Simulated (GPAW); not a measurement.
A calculation with GPAW 26.7.0 of YSi2 (ASE script, structure typed inline):

The input run.py:

```python
from ase import Atoms
from ase.dft.bandgap import bandgap
from ase.io import write
from ase.units import GPa
from gpaw import GPAW, PW

atoms = Atoms(['Y', 'Si', 'Si'],
              cell=[[3.85, 0.0, 0.0],
                    [-1.925, 3.3341978046, 0.0],
                    [0.0, 0.0, 4.14]],
              scaled_positions=[[0.0, 0.0, 0.0],
                                [0.6666666667, 0.3333333333, 0.5],
                                [0.3333333333, 0.6666666667, 0.5]],
              pbc=True)

calc = GPAW(mode=PW(600),
            xc='PBE',
            kpts={'size': (8, 8, 7), 'gamma': True},
            occupations={'name': 'fermi-dirac', 'width': 0.05},
            nbands=21,
            convergence={'density': 1e-05, 'energy': 1e-05},
            maxiter=150,
            txt='gpaw.txt')
atoms.calc = calc
energy = atoms.get_potential_energy()
forces = atoms.get_forces()
stress = atoms.get_stress()
calc.write('gs.gpw')
write('result.traj', atoms)
print(f'Energy: {energy:.6f} eV')
print('Forces (eV/A):')
print(forces.round(4))
print('Stress (GPa):', (stress / GPa).round(3))
print('Fermi level:', round(calc.get_fermi_level(), 4), 'eV')
print(f'Gap: {bandgap(calc)[0]:.4f} eV, direct: {bandgap(calc, direct=True)[0]:.4f} eV')
```

Potentials or basis: GPAW PAW data sets (gpaw-data 1.2.1), pw.

The run is started by

```console
$ OMP_NUM_THREADS=1 python run.py
```

Problem. Write the same calculation in another form: cli, structure from a P1 CIF.

Solution. As run:

Contents of YSi2.cif:

```cif
data_YSi2
_cell_length_a 3.85000000
_cell_length_b 3.85000000
_cell_length_c 4.14000000
_cell_angle_alpha 90.00000000
_cell_angle_beta 90.00000000
_cell_angle_gamma 120.00000000
_space_group_name_H-M_alt 'P1'
_space_group_name_Hall 'P 1'
_space_group_IT_number 1
loop_
_space_group_symop_operation_xyz
'x,y,z'
loop_
_atom_site_label
_atom_site_type_symbol
_atom_site_symmetry_multiplicity
_atom_site_Wyckoff_symbol
_atom_site_fract_x
_atom_site_fract_y
_atom_site_fract_z
_atom_site_occupancy
Y1 Y 1 a 0.0000000000 0.0000000000 0.0000000000 1
Si1 Si 1 a 0.6666666667 0.3333333333 0.5000000000 1
Si2 Si 1 a 0.3333333333 0.6666666667 0.5000000000 1
```

Potentials or basis: GPAW PAW data sets (gpaw-data 1.2.1), pw.

The run is started by

```sh
$ OMP_NUM_THREADS=1 gpaw run YSi2.cif -p 'mode=PW(600),xc=PBE,kpts={size:(8,8,7),gamma:True},occupations={name:fermi-dirac,width:0.05},nbands=21,convergence={density:1e-05,energy:1e-05},maxiter=150,txt=gpaw.txt' --properties efs -w gs.gpw
```

Both were run:

|  | ASE script, structure typed inline | cli, structure from a P1 CIF |
| --- | --- | --- |
| Pressure | 10.8 GPa | 10.8 GPa |
| Band gap on the k mesh | none (metal or under the smearing width) | none (metal or under the smearing width) |

Keys that steer only the numerical path or the files written may differ.

Of two timed runs behind this (PBE single point; inputs of 3 atoms), the shorter needed 22 s of wall time and the longer 23 s, on one thread of Arm Neoverse V2. The hosts were shared with other jobs.
